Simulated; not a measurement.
Crystal: Cr3GaN.

```
Ga Cr N
1.0
     3.82920    0.00000    0.00000
     0.00000    3.82920    0.00000
     0.00000    0.00000    3.82920
Ga Cr N
1 3 1
Cartesian
  0.0000 0.0000 0.0000
  1.9146 1.9146 0.0000
  0.0000 1.9146 1.9146
  1.9146 0.0000 1.9146
  1.9146 1.9146 1.9146
```

The cell comes from a database or a generator and needn't be the stable form of this composition.

Alike in all runs: program unnamed; functional PBEsol; potentials or basis built-in PAW; cutoff 420 eV (not typed: the program's choice for these potentials); k mesh 6 × 6 × 6; occupations fermi-dirac, width 0.05 eV.

Q: Only the start or the spin constraint differs. Which run ends lowest in energy?
A. collinear spin, ferromagnetic start of up to 2.27 μB; fixed moment 6.8
B. collinear spin, ferromagnetic start of up to 3.73 μB; fixed moment 11.2
C. collinear spin, ferromagnetic start of up to 1.5 μB; fixed moment 4.5
D. collinear spin, program default start; fixed moment 0
E. collinear spin, ferromagnetic start of up to 3 μB; fixed moment 9
F. collinear spin, ferromagnetic start of up to 0.73 μB; fixed moment 2.2

A: D.

| start | free energy over the lowest (meV/atom) | net moment (μB) | site or absolute moments (μB) | gap |
| --- | --- | --- | --- | --- |
| collinear spin, ferromagnetic start of up to 0.73 μB; fixed moment 2.2 | 20.4 | 2.20 | Ga -0.02; Cr +0.59; N -0.04 | - |
| collinear spin, ferromagnetic start of up to 3 μB; fixed moment 9 | 413.0 | 9.00 | Ga -0.08; Cr +2.29; N -0.05 | - |
| collinear spin, ferromagnetic start of up to 3.73 μB; fixed moment 11.2 | 926.8 | 11.20 | Ga +0.04; Cr +2.70; N +0.01 | - |
| collinear spin, program default start; fixed moment 0 | 0.0 | 0.00 | - | - |
| collinear spin, ferromagnetic start of up to 1.5 μB; fixed moment 4.5 | 65.0 | 4.50 | Ga -0.03; Cr +1.19; N -0.06 | - |
| collinear spin, ferromagnetic start of up to 4.5 μB; fixed moment 13.5 | 1735.8 | 13.50 | Ga +0.43; Cr +2.94; N +0.12 | - |
| collinear spin, ferromagnetic start of up to 6 μB; fixed moment 18 | 4696.9 | 18.00 | Ga +1.00; Cr +3.31; N +1.01 | - |
| collinear spin, ferromagnetic start of up to 2.27 μB; fixed moment 6.8 | 157.2 | 6.80 | Ga -0.06; Cr +1.77; N -0.08 | - |

All polarised runs hold their moment fixed, so the table maps the energy against it. A still lower state may exist.

Caveats: the total moment is fixed, so each spin has its own Fermi level.

Run times: 8 timed runs behind this (PBEsol single point; inputs of 5 atoms) took 1.8 to 4.3 s of wall time each (median 3.3 s), on 2 threads of Arm Neoverse V2. Launch command: `dft run input.yaml --threads 2 --pin off --max-ram 5632MiB --backend cpu --events-out ev --progress --plain --runs-dir out`. The hosts were shared, and the program was a development build.
